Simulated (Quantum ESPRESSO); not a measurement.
**MgAu under changes of volume**

One of the cells (17.307 Å³/atom); the others are scaled copies at fixed shape and fractional positions:

```
Au Mg
1.0
     3.25900    0.00000    0.00000
     0.00000    3.25900    0.00000
     0.00000    0.00000    3.25900
Au Mg
1 1
Direct
  0.00000 0.00000 0.00000
  0.50000 0.50000 0.50000
```

| Item | Value |
| --- | --- |
| Program | Quantum ESPRESSO 7.5 |
| Functional | r2SCAN |
| Potentials or basis | SG15 PBE 1.2 |
| Cutoff | 952 eV |
| Density cutoff | 3810 eV |
| k mesh | 6 × 6 × 6 |
| Occupations | fermi-dirac, width 0.05 eV |
| Spin | no spin polarisation |

```tsv
volume (Å³/atom)	energy over the lowest point (meV/atom)	pressure (GPa)
16.269	37.21	8.6
16.615	20.53	6.0
16.961	?	?
17.307	2.47	1.7
17.653	0.00	-0.2
17.999	1.28	-1.8
18.345	5.99	-3.3
```

What does the run at 16.961 Å³/atom give?

Energy over the lowest point 9.19 meV/atom; pressure 3.7 GPa.

Worked out: A Birch-Murnaghan fit of order 3 (a polynomial in V^(-2/3)) to the other rows has its minimum at 17.70 Å³/atom with B0 = V·E''(V) = 88 GPa and B' = 4.7. It gives 9.14 meV/atom at 16.961 Å³/atom, against the run's 9.19, and -dE/dV = 4.1 GPa, against 3.7.

Energies are extrapolated to zero smearing.

Caveats: the potentials were made for another functional, which shifts forces and pressure.

Run times: 7 timed runs behind this (r2SCAN single point; inputs of 2 atoms) took 1.9 to 2.2 min of wall time each (median 2.1 min), on 2 MPI ranks of Arm Neoverse V1. Launch command: `OMP_NUM_THREADS=1 mpirun -n 2 pw.x -nk 2 -in pw.in > pw.out`. The hosts were shared, so the times are rough.
